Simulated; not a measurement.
# SnTe (Fm-3m): a series of runs

Aim: see how the results for SnTe move with the level of theory and the settings. Levels: r2SCAN, rPW86-PBE+rVV10. Tasks: elastic constants, single point, equation of state.

Program: an electronic-structure code. These are calculated values, not measurements. Logs are shortened: lines on timing, memory, paths and dates and some standing lists are left out, and cuts for length are marked.

**Measured values to compare with.**

A printed reference work, textbook reports, for a bulk crystal of SnTe at 300 K: band gap 0.18 eV (direct).

How close the calculation comes is told below.

### 1 Starting point

Symmetry: Fm-3m, No. 225, cubic system. The conventional cell has a = 6.302 Å, b = 6.302 Å, c = 6.302 Å, α = 90.00°, β = 90.00°, γ = 90.00°. Te (site symmetry m-3m) is surrounded by 6 Sn at 3.15 Å. Sn (site symmetry m-3m) has 6 Te at 3.15 Å as nearest neighbours.

### 2 Elastic constants, r2SCAN

input.yaml reads:

```yaml
crystal:
  lattice:
    - [0.0, 3.15085, 3.15085]
    - [3.15085, 0.0, 3.15085]
    - [3.15085, 3.15085, 0.0]
  atoms:
    - { symbol: Te, position: [0.5, 0.5, 0.5] }
    - { symbol: Sn, position: [0.0, 0.0, 0.0] }
hamiltonian:
  xc: r2scan
  pseudopotentials: { kind: paw }
kpoints:
  mp_grid: { grid: [6, 6, 6] }
scf:
  occupations: { method: fixed }
output:
  forces: true
  stress: true
elastic:
  mode: relaxed_ion
  stencil: two_point
```

Potentials or basis: built-in PAW.

Command:

```bash
$ dft run input.yaml --threads 2 --pin off --max-ram 5120MiB --backend cpu --events-out ev --progress --plain --runs-dir out
```

Output:

```text
Warning: RAYON_NUM_THREADS=2 ignored (pool sized by the plan → 2); use --threads N
Engine: dft, x86_64-unknown-linux-gnu
Pseudopotentials: kind: paw
Pseudopotential: Te, paw, valence charge 16, recommended cutoff 500 eV (meta_gga), Te.paw
Pseudopotential: Sn, paw, valence charge 14, recommended cutoff 500 eV (meta_gga), Sn.paw
Functional definition: r2SCAN
  parameter k0 = 0.174
  parameter k1 = 0.065
  parameter a1 = 4.9479
  exchange = r2scan_x(k0 = k0, k1 = k1, a1 = a1)
  correlation = r2scan_c
Crystal: 2 atoms, lattice volume = 62.562 Å³
Basis set: ecut = 500 eV, 1639 PW (Γ), exchange–correlation on 144×144×144 points (64 copies of the dense FFT grid, shifted against one another)
Bands: 19, of which v1, the nominal top of the filled ones, is band 15 counted from 1 (14 counted from 0)
Symmetry: 48 space group operations
Space group: Fm-3m (ITA 225), of the structure as read, at distance tolerance 4.0e-5 Å
k-points: 16 of 216
Non-local potential: Te, projectors of the file, l = 0: 2, l = 1: 2, l = 2: 2, l = 3: 2
Non-local potential: Sn, projectors of the file, l = 0: 2, l = 1: 2, l = 2: 2, l = 3: 2
PAW form: soft (Blöchl's): semilocal exchange-correlation on the pseudo side does not see the compensation charge
PAW frozen core: Te, regenerated for the run's functional (the file was generated under x = pbe(κ = 0.804, μ = 0.2195149727645171), c = pbe(β = 0.06672455060314922))
PAW frozen core: Sn, regenerated for the run's functional (the file was generated under x = pbe(κ = 0.804, μ = 0.2195149727645171), c = pbe(β = 0.06672455060314922))
PAW one-centre angular grid: Te, 590 points (default); XC on 160 Gauss nodes
PAW one-centre angular grid: Sn, 590 points (default); XC on 249 of its mesh's 2787 points in the sphere
Initial density: superposition of atomic densities (neutral atoms: chi_scale 0, normalization atom), corrected by the library's trained network
Initial wavefunctions: pseudopotential atomic-orbital guess
Functional: x = r2scan, c = r2scan; τ floored in thin density (d = 2e-4 eV/Å³)
SCF iter   1: F=—  HF=-13033.958749 eV  |F-HF|=—  |Δ(HF+E_count)|=         —  Δρ=3.42e-3  dr2=5.57e-3  dr2_τ=6.14e-4  ethr=1.77e-3  ⟨swp⟩=4.9  Hψ=1300  notcnv=0  defer=27
preconditioner: auto → none  [insulator: Δε(μ)=0.000 eV  Ē_g=9.182 eV  n_scr=14 (ndim 8)  ℏωp=14.8 eV  f_vac=0.009  ε∞_Penn≈3.6]
SCF iter   2: F=—  HF=-13033.969172 eV  |F-HF|=—  |Δ(HF+E_count)|=   1.04e-2  Δρ=1.30e-3  dr2=8.42e-4  dr2_τ=2.81e-5  ethr=1.86e-5  ⟨swp⟩=2.8  Hψ=651  notcnv=0  defer=28
SCF iter   3: F=—  HF=-13033.969516 eV  |F-HF|=—  |Δ(HF+E_count)|=   3.44e-4  Δρ=3.97e-4  dr2=4.73e-5  dr2_τ=3.54e-6  ethr=2.81e-6  ⟨swp⟩=2.0  Hψ=580  notcnv=0  defer=28
SCF iter   4: F=—  HF=-13033.969534 eV  |F-HF|=—  |Δ(HF+E_count)|=   1.83e-5  Δρ=1.09e-4  dr2=3.19e-6  dr2_τ=8.34e-8  ethr=1.58e-7  ⟨swp⟩=2.0  Hψ=456  notcnv=0  defer=22
SCF iter   5: F=—  HF=-13033.969538 eV  |F-HF|=—  |Δ(HF+E_count)|=   3.77e-6  Δρ=2.71e-5  dr2=1.00e-6  dr2_τ=4.21e-9  ethr=1.06e-8  ⟨swp⟩=2.1  Hψ=545  notcnv=0  defer=4
SCF iter   6: F=—  HF=-13033.969538 eV  |F-HF|=—  |Δ(HF+E_count)|=   3.10e-7  Δρ=6.43e-6  dr2=3.44e-8  dr2_τ=2.64e-10  ethr=3.33e-9  ⟨swp⟩=3.0  Hψ=549  notcnv=0  defer=4
SCF iter   7: F=—  HF=-13033.969538 eV  |F-HF|=—  |Δ(HF+E_count)|=  1.78e-10  Δρ=1.64e-6  dr2=9.21e-10  dr2_τ=2.02e-11  ethr=1.15e-10  ⟨swp⟩=2.9  Hψ=470  notcnv=0  defer=4
SCF iter   8: F=—  HF=-13033.969538 eV  |F-HF|=—  |Δ(HF+E_count)|=  6.29e-10  Δρ=1.74e-7  dr2=2.92e-11  dr2_τ=2.39e-13  ethr=3.07e-12  ⟨swp⟩=2.0  Hψ=384  notcnv=0  defer=4
SCF iter   9: F=—  HF=-13033.969538 eV  |F-HF|=—  |Δ(HF+E_count)|=  1.82e-12  Δρ=2.81e-8  dr2=3.05e-13  dr2_τ=8.45e-15  ethr=9.72e-14 (applied; sched 1.00e-12)  ⟨swp⟩=2.0  Hψ=431  notcnv=0  defer=4
SCF iter  10: F=-13033.969538 eV  HF=-13033.969538 eV  |F-HF|=1.82e-12  |Δ(HF+E_count)|=  1.82e-12  Δρ=2.56e-9  dr2=3.48e-15  dr2_τ=8.25e-17  ethr=1.00e-12  ⟨swp⟩=7.5  Hψ=1583  notcnv=0
SCF 1 converged in 10 iterations: F = -13033.969538 eV  dr2 = 3.48e-15
[... 2 lines left out ...]
[... 36 lines left out ...]
[... 8 lines left out ...]
SCF 5 converged in 9 iterations: F = -13033.969523 eV  dr2 = 4.30e-14
[... 7 lines left out ...]
SCF 6 converged in 5 iterations: F = -13033.969523 eV  dr2 = 4.82e-14
SCF converged after 2 iterations
Free energy (F): -13033.969538 eV
Harris-Foulkes:  -13033.969538 eV  (|F-HF|=0.00e0)
Internal energy: -13033.969538 eV  (E = F + TS)
E sigma→0 (E₀):  -13033.969538 eV
Fermi energy:    9.836392 eV
--- Per-component energies (eV) ---
  E_band       = -374.949178
  E_kinetic    = 365.730961
  E_local      = -2153.188853  (includes V_loc(G=0)·N_el)
  E_nonlocal   = -343.622688
  E_hartree    = 1354.806011
  E_xc         = -491.111459
  E_vxc        = -217.331705  (∫ρ·V_xc dr)
  E_paw        = -8842.113125  (= ΣΔE_a)
  E_vpaw       = -749.535819  (= ΣTr[D̂ρ^β])
  E_aug_tail   = -0.000036  (compensation charges beyond the density's cutoff)
  E_vtau       = 13.386941  (kinetic-family band-sum trace: ∫τ·v_τ [+ j·A + Jᵃ·Aᵃ] dr)
  E_ewald      = -2925.490525
  E_core_change = 1.020175  (= ΣΔE_core)
  E_smearing   = -0.000000  (= −TS)
  E_closure    = -0.000000  (closes the sum)
  Σ components = -13033.969538   (vs F -13033.969538, Δ=0.00e0)
--- Forces (eV/Å), atoms counted from 1 ---
  atom   1  Te     0.00000000    -0.00000000    -0.00000000
  atom   2  Sn     0.00000000    -0.00000000    -0.00000000
  max |Σ_I F_I| component: 8.62e-29 eV/Å
--- Stress (GPa, compression-positive) ---
        1.784527       0.000000       0.000000
       -0.000000       1.784527       0.000000
        0.000000       0.000000       1.784527
  P = ⅓ Tr σ = 1.7845 GPa (17.845 kbar)
--- Band table (eV; the first three rows and the last of 16) ---
  k-point 0: bands = ["-28.3573", "-28.3573", "-28.3509", "-28.3509", "-28.3509", "-13.0831", "-13.0831", "-13.0783", "-13.0783", "-13.0783", "-3.7509", "5.0161", "7.2604", "7.2604", "7.2604", "13.1829", "13.1829", "13.1829", "14.7321"]
  k-point 1: bands = ["-28.3572", "-28.3572", "-28.3508", "-28.3507", "-28.3507", "-13.0848", "-13.0848", "-13.0780", "-13.0767", "-13.0767", "-3.5061", "3.7009", "7.3114", "7.3114", "8.2000", "12.0653", "12.0653", "12.1977", "14.7428"]
  k-point 2: bands = ["-28.3571", "-28.3571", "-28.3506", "-28.3503", "-28.3503", "-13.0885", "-13.0885", "-13.0772", "-13.0731", "-13.0731", "-2.8666", "1.8635", "7.4830", "7.4830", "9.1329", "10.6397", "10.6397", "10.8385", "15.9178"]
  k-point 15: bands = ["-28.3576", "-28.3568", "-28.3508", "-28.3499", "-28.3495", "-13.1000", "-13.0825", "-13.0786", "-13.0712", "-13.0673", "-1.9892", "2.1730", "4.1247", "5.0178", "7.6179", "11.8944", "13.3721", "15.3627", "15.6136"]
--- Elastic constants: 2 strain directions × 2 members + reference (group order 48) ---
  dense FFT box of the reference and of every strained cell: 36×36×36
  strains applied: 11, 23; error gains: componentwise 1.00 (the most a stress slope's error grows in a printed constant), spectral 1.73 (1 for all six strains in a standard setting)
  C = ∂σ_k/∂η_j (tension-positive GPa; Voigt order 11 22 33 23 13 12):
       147.310      5.805      5.805     -0.000      0.000     -0.000
         5.805    147.310      5.805     -0.000     -0.000      0.000
         5.805      5.805    147.310      0.000     -0.000     -0.000
         0.000     -0.000     -0.000     18.034     -0.000      0.000
         0.000     -0.000     -0.000      0.000     18.034     -0.000
        -0.000      0.000      0.000      0.000     -0.000     18.034
  reference stress σ⁰ (GPa):     -1.785     -1.785     -1.785     -0.000      0.000     -0.000
  C* (energy form; C + prestress term) asymmetry max|C*_kj − C*_jk| = 1.776e-15 GPa — a small one proves nothing (zero by symmetry where the batch's group is 432, −43m or m−3m); a large one is finite-difference/SCF noise where every solve meets its electron count
  moduli (Voigt/Reuss/Hill, GPa): K = 52.97/52.97/52.97   G = 39.12/25.69/32.41   E = 80.75   ν = 0.246
  mechanically stable: yes (min eigenvalue of sym C = 18.03 GPa)
  strain η (Voigt 11):  stress-route row diagonal C_11 = 147.31 GPa, energy-path curvature d²(F+E_count+ΔE)/dδ²/Ω₀ = 147.32 GPa
         δ    σ_11 (GPa)             F (eV)   n_scf  n_hpsi   n_pw
    -2.000e-3      -2.0827      -13033.9680290       8   11929   1600   relax 0 steps, max|allowed force component| 6.09e-29 eV/Å
     2.000e-3      -1.4935      -13033.9708172       6    9941   1639   relax 0 steps, max|allowed force component| 5.65e-29 eV/Å
  strain η (Voigt 23):  stress-route row diagonal C_44 = 18.03 GPa, energy-path curvature d²(F+E_count+ΔE)/dδ²/Ω₀ = 18.94 GPa
         δ    σ_23 (GPa)             F (eV)   n_scf  n_hpsi   n_pw
    -2.000e-3      -0.0361      -13033.9695231       9   17236   1615   relax 0 steps, max|allowed force component| 1.34e-29 eV/Å
     2.000e-3       0.0361      -13033.9695231       5   12236   1615   relax 0 steps, max|allowed force component| 2.52e-29 eV/Å
```

Run time: 23 s. Hardware: 2 threads of Intel Xeon Platinum 8259CL at 2.50GHz (Skylake/Cascade Lake), shared host; peak memory 0.67 GiB.

What came out:

| Item | Value |
| --- | --- |
| Free energy | -13033.9695 eV |
| Pressure | 1.8 GPa |
| Band gap on the k mesh | 0.03 eV, direct |
| Elastic constants C11, C12, C44 | 147, 6, 18 GPa |
| Voigt bulk modulus | 53 GPa |

Levels at points of the mesh, in eV from the valence-band top:
```
             k point  band 13  band 14  band 15  band 16  band 17  band 18
  (0.00, 0.00, 0.00)    -2.58    -2.58    -2.58     3.35     3.35     3.35
 (0.00, 0.00, -0.50)    -2.21    -2.21     0.00     0.03     0.19     0.19
(0.00, -0.50, -0.50)    -6.07    -4.21    -4.21     2.23     5.02     5.02
```

Elastic tensor in Voigt notation (GPa, in the Cartesian axes of the cell as first typed):
```
147   6   6   0   0   0
  6 147   6   0   0   0
  6   6 147   0   0   0
  0   0   0  18   0   0
  0   0   0   0  18   0
  0   0   0   0   0  18
```

Caveat: spin-orbit coupling is left out, which moves the levels of the heavy elements; the PAW data sets come from PBE, with cores solved anew for the run's functional, which leaves a small shift of forces and pressure.

### 3 Single point, rPW86-PBE+rVV10, 29.40 Å³/atom (volume scaled by 0.94)

input.yaml reads:

```yaml
crystal:
  lattice:
    - [0.0, 3.0865288906, 3.0865288906]
    - [3.0865288906, 0.0, 3.0865288906]
    - [3.0865288906, 3.0865288906, 0.0]
  atoms:
    - { symbol: Te, position: [0.5, 0.5, 0.5] }
    - { symbol: Sn, position: [0.0, 0.0, 0.0] }
hamiltonian:
  xc: { exchange: rpw86, correlation: pbe }
  pseudopotentials: { kind: paw }
  dispersion: rvv10
kpoints:
  mp_grid: { grid: [7, 7, 7] }
scf:
  occupations: { method: fermi_dirac, width: 0.05 }
output:
  forces: true
  stress: true
  eigenvalues: true
```

Potentials or basis: built-in PAW.

Command:

```bash
$ dft run input.yaml --threads 2 --pin off --max-ram 5120MiB --backend cpu --events-out ev --progress --plain --runs-dir out
```

It took 3 s on 2 threads of Intel Xeon Platinum 8259CL at 2.50GHz (Skylake/Cascade Lake), shared host; peak memory 0.44 GiB.

It converged, with:

* Free energy: -13095.6461 eV
* Pressure: 7.5 GPa

Caveat: this odd mesh misses L, where the gap lies, so gap, dielectric constants and Born charges aren't listed; the PAW data sets come from PBE, with cores solved anew for the run's functional, which leaves a small shift of forces and pressure.

### 4 Single point, rPW86-PBE+rVV10, 30.03 Å³/atom (volume scaled by 0.96)

Changes to input.yaml since step 3:

```diff
@@ -2,5 +2,5 @@
   lattice:
-    - [0.0, 3.0865288906, 3.0865288906]
-    - [3.0865288906, 0.0, 3.0865288906]
-    - [3.0865288906, 3.0865288906, 0.0]
+    - [0.0, 3.1082657258, 3.1082657258]
+    - [3.1082657258, 0.0, 3.1082657258]
+    - [3.1082657258, 3.1082657258, 0.0]
   atoms:
```

Command:

```bash
$ dft run input.yaml --threads 2 --pin off --max-ram 5120MiB --backend cpu --events-out ev --progress --plain --runs-dir out
```

Wall time 2.8 s (2 threads of Intel Xeon Platinum 8259CL at 2.50GHz (Skylake/Cascade Lake), shared host); peak memory 0.44 GiB.

The run converged. Its results:

| Quantity | Value |
| --- | --- |
| Free energy | -13095.6991 eV |
| Pressure | 6.1 GPa |

Caveat: this odd mesh misses L, where the gap lies, so gap, dielectric constants and Born charges aren't listed; the PAW data sets come from PBE, with cores solved anew for the run's functional, which leaves a small shift of forces and pressure.

### 5 Single point, rPW86-PBE+rVV10, 30.66 Å³/atom (volume scaled by 0.98)

Changes to input.yaml since step 4:

```diff
@@ -2,5 +2,5 @@
   lattice:
-    - [0.0, 3.1082657258, 3.1082657258]
-    - [3.1082657258, 0.0, 3.1082657258]
-    - [3.1082657258, 3.1082657258, 0.0]
+    - [0.0, 3.1297027185, 3.1297027185]
+    - [3.1297027185, 0.0, 3.1297027185]
+    - [3.1297027185, 3.1297027185, 0.0]
   atoms:
@@ -20 +20,5 @@
   eigenvalues: true
+  write_density: true
+  write_potential: true
+  elf: true
+  volumetric_format: npy
```

Command:

```bash
$ dft run input.yaml --threads 2 --pin off --max-ram 5120MiB --backend cpu --events-out ev --progress --plain --runs-dir out
```

It took 2.9 s on 2 threads of Intel Xeon Platinum 8259CL at 2.50GHz (Skylake/Cascade Lake), shared host; peak memory 0.45 GiB.

The run converged. Its results:

```yaml
Free_energy: -13095.7415 eV
Pressure: 4.8 GPa
```

Caveat: this odd mesh misses L, where the gap lies, so gap, dielectric constants and Born charges aren't listed; the PAW data sets come from PBE, with cores solved anew for the run's functional, which leaves a small shift of forces and pressure.

### 6 Single point, rPW86-PBE+rVV10, 31.28 Å³/atom

Changes to input.yaml since step 5:

```diff
@@ -2,5 +2,5 @@
   lattice:
-    - [0.0, 3.1297027185, 3.1297027185]
-    - [3.1297027185, 0.0, 3.1297027185]
-    - [3.1297027185, 3.1297027185, 0.0]
+    - [0.0, 3.15085, 3.15085]
+    - [3.15085, 0.0, 3.15085]
+    - [3.15085, 3.15085, 0.0]
   atoms:
```

Potentials or basis: built-in PAW.

Command:

```bash
$ dft run input.yaml --threads 2 --pin off --max-ram 5120MiB --backend cpu --events-out ev --progress --plain --runs-dir out
```

Run time: 2.9 s. Hardware: 2 threads of Intel Xeon Platinum 8259CL at 2.50GHz (Skylake/Cascade Lake), shared host; peak memory 0.45 GiB.

It converged, with:

* Free energy: -13095.7743 eV
* Pressure: 3.6 GPa

Caveat: this odd mesh misses L, where the gap lies, so gap, dielectric constants and Born charges aren't listed; the PAW data sets come from PBE, with cores solved anew for the run's functional, which leaves a small shift of forces and pressure.

### 7 Single point, rPW86-PBE+rVV10, 31.91 Å³/atom (volume scaled by 1.02)

Changes to input.yaml since step 6:

```diff
@@ -2,5 +2,5 @@
   lattice:
-    - [0.0, 3.15085, 3.15085]
-    - [3.15085, 0.0, 3.15085]
-    - [3.15085, 3.15085, 0.0]
+    - [0.0, 3.1717171644, 3.1717171644]
+    - [3.1717171644, 0.0, 3.1717171644]
+    - [3.1717171644, 3.1717171644, 0.0]
   atoms:
@@ -20,5 +20 @@
   eigenvalues: true
-  write_density: true
-  write_potential: true
-  elf: true
-  volumetric_format: npy
```

Command:

```bash
$ dft run input.yaml --threads 2 --pin off --max-ram 5120MiB --backend cpu --events-out ev --progress --plain --runs-dir out
```

It took 2.8 s on 2 threads of Intel Xeon Platinum 8259CL at 2.50GHz (Skylake/Cascade Lake), shared host; peak memory 0.44 GiB.

It converged, with:

* Free energy: -13095.7984 eV
* Pressure: 2.6 GPa

Caveat: this odd mesh misses L, where the gap lies, so gap, dielectric constants and Born charges aren't listed; the PAW data sets come from PBE, with cores solved anew for the run's functional, which leaves a small shift of forces and pressure.

### 8 Single point, rPW86-PBE+rVV10, 32.53 Å³/atom (volume scaled by 1.04)

Changes to input.yaml since step 7:

```diff
@@ -2,5 +2,5 @@
   lattice:
-    - [0.0, 3.1717171644, 3.1717171644]
-    - [3.1717171644, 0.0, 3.1717171644]
-    - [3.1717171644, 3.1717171644, 0.0]
+    - [0.0, 3.1923133075, 3.1923133075]
+    - [3.1923133075, 0.0, 3.1923133075]
+    - [3.1923133075, 3.1923133075, 0.0]
   atoms:
@@ -20 +20,5 @@
   eigenvalues: true
+  write_density: true
+  write_potential: true
+  elf: true
+  volumetric_format: npy
```

Command:

```bash
$ dft run input.yaml --threads 2 --pin off --max-ram 5120MiB --backend cpu --events-out ev --progress --plain --runs-dir out
```

Wall time 3.3 s (2 threads of Intel Xeon Platinum 8259CL at 2.50GHz (Skylake/Cascade Lake), shared host); peak memory 0.45 GiB.

It converged, with:

- Free energy: -13095.8146 eV
- Pressure: 1.6 GPa

Caveat: this odd mesh misses L, where the gap lies, so gap, dielectric constants and Born charges aren't listed; the PAW data sets come from PBE, with cores solved anew for the run's functional, which leaves a small shift of forces and pressure.

### 9 Single point, rPW86-PBE+rVV10, 33.16 Å³/atom (volume scaled by 1.06)

Changes to input.yaml since step 8:

```diff
@@ -2,5 +2,5 @@
   lattice:
-    - [0.0, 3.1923133075, 3.1923133075]
-    - [3.1923133075, 0.0, 3.1923133075]
-    - [3.1923133075, 3.1923133075, 0.0]
+    - [0.0, 3.2126470615, 3.2126470615]
+    - [3.2126470615, 0.0, 3.2126470615]
+    - [3.2126470615, 3.2126470615, 0.0]
   atoms:
@@ -20,5 +20 @@
   eigenvalues: true
-  write_density: true
-  write_potential: true
-  elf: true
-  volumetric_format: npy
```

Potentials or basis: built-in PAW.

Command:

```bash
$ dft run input.yaml --threads 2 --pin off --max-ram 5120MiB --backend cpu --events-out ev --progress --plain --runs-dir out
```

It took 2.6 s on 2 threads of Intel Xeon Platinum 8259CL at 2.50GHz (Skylake/Cascade Lake), shared host; peak memory 0.45 GiB.

Results (log left out):

| Property | Result |
| --- | --- |
| Free energy | -13095.8238 eV |
| Pressure | 0.7 GPa |

Caveat: this odd mesh misses L, where the gap lies, so gap, dielectric constants and Born charges aren't listed; the PAW data sets come from PBE, with cores solved anew for the run's functional, which leaves a small shift of forces and pressure.

### 10 Equation of state, rPW86-PBE+rVV10

No new run: the results of the series are fitted here.

What came out:

* Equilibrium volume: 33.75 Å³/atom (rough: see the caveat)
* Bulk modulus: 41 GPa (rough)

Energy against volume, from the lowest point:
```csv
volume (Å³/atom),energy (meV/atom)
29.404,88.83
30.030,62.34
30.656,41.14
31.281,24.75
31.907,12.70
32.532,4.57
33.158,0.00
```

Caveat: the potentials were made for another functional, which shifts forces and pressure; this odd mesh misses L, where the gap lies, so gap, dielectric constants and Born charges aren't listed; the minimum lies near or beyond the end of the volumes run. Spin-orbit coupling is left out, which matters for the levels of Te.

### 11 Comparison with measurements

Step 2. Measured gap of SnTe: 0.18 eV (direct; 300 K; a printed reference work, textbook). This calculation gives 0.03 eV (-0.15 eV). Spin-orbit coupling on Sn, Te is left out. The value is that of r2SCAN on a finite k mesh, which can miss the band edges, without temperature or zero-point motion.
